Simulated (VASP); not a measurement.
Wanted: the native input for a VASP 6.6.1 run.

* Task: electric field gradients
* Functional: PBE
* Potentials or basis: VASP PAW PBE potentials, release 64 (Sc_sv, Al)
* Cutoff: 520 eV
* k mesh: 10 × 10 × 10
* Occupations: fermi-dirac, width 0.05 eV
* Spin: no spin polarisation
* Dipole correction: no
* Further INCAR settings: ALGO = Fast; EDIFF = 1e-08; NBANDS = 14

The structure of ScAl lies in POSCAR:

```
ScAl
1.0
    3.3703489700      0.0000000000      0.0000000000
    0.0000000000      3.3703489700      0.0000000000
    0.0000000000      0.0000000000      3.3703489700
Sc Al
1 1
Direct
    0.5000000000      0.5000000000      0.5000000000
    0.0000000000      0.0000000000      0.0000000000
```

The cell comes from a database or a generator and needn't be the stable form of this composition.

These files were run (other wordings do the same):

INCAR

```
SYSTEM = ScAl
ALGO = Fast ; EDIFF = 1E-8
ENCUT = 520 ; GGA = PE
ISIF = 2 ; ISMEAR = -1
LASPH = .TRUE. ; LCHARG = .FALSE.
LEFG = .TRUE. ; LREAL = .FALSE.
LWAVE = .FALSE. ; NBANDS = 14
NELM = 60 ; PREC = Accurate
SIGMA = 0.05
```

KPOINTS

```
k-points
0
G
  10 10 10
  0 0 0
```

Potentials or basis: VASP PAW PBE potentials, release 64 (Sc_sv, Al).

The run is started by

```console
$ cat potpaw_PBE.64/Sc_sv/POTCAR potpaw_PBE.64/Al/POTCAR > POTCAR
$ mpirun -np 1 vasp_std > vasp.out
```

It gave:

```
Pressure               : 0.7 GPa
Band gap on the k mesh : none (metal or under the smearing width)
```

It took 26 s on 1 thread of Intel(R) Xeon(R) Platinum 8488C (Sapphire Rapids) (shared host), peak memory 0.17 GiB.
